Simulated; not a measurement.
Runs of the program on GaAs. It takes space group Imm2 (No. 44, orthorhombic). Conventional cell: a = 4.956 Å, b = 5.263 Å, c = 2.970 Å, α = 90.00°, β = 90.00°, γ = 90.00°. Around As (site symmetry mm2) lie 4 Ga at 2.67 to 2.69 Å and 2 As at 2.97 Å. Ga (site symmetry mm2) is surrounded by 4 As at 2.67 to 2.69 Å and 2 Ga at 2.97 Å. Measurements of this composition are mostly on another form, of space group No. 216.

| task | level | cell | cutoff (eV) | smearing | gap on the mesh (eV) | pressure (GPa) | largest force (eV/Å) |
| --- | --- | --- | --- | --- | --- | --- | --- |
| band structure | PBE | as given | 253 | fermi-dirac 0.05 eV | - | -0.1 | 0.02 |
| single point | PBE | as given | 253 | gaussian 0.05 eV | none | -0.1 | 0.01 |
| relaxation of cell and atoms | BLYP | relaxed | - | tetrahedron | none | 0.0 | - |
| single point | PBEsol | as given | 253 | gaussian 0.02 eV | none | -3.7 | 0.01 |
| band structure | LDA | as given | 254 | fermi-dirac 0.05 eV | - | -5.5 | (a) |

Alike in all rows: potentials or basis all-electron LAPW, scalar-relativistic; no spin polarisation; k mesh 10 × 10 × 10; basis error allowed 0.001 eV/atom.

Task: Estimate the missing entries.

Result: (a) 0.03.

Caveats: with tetrahedron occupations forces and stress needn't match the slope of the energy (some runs).

A k mesh can miss the band edges, and the runs leave out spin-orbit coupling on As, Ga.

A gap of «none» marks a metal or a gap under the smearing width.

Wall time of the runs with 2 atoms in the input: PBEsol single point, 61 s; PBE single point, 61 s; LDA band structure, 87 s; PBE band structure, 88 s; BLYP cell relaxation, 7.8 min. They ran on one thread of AMD EPYC 7R43 (Zen 3) or Arm Neoverse V1. Each time covers all that its run computed. The hosts were shared with other jobs. The program was a development build.
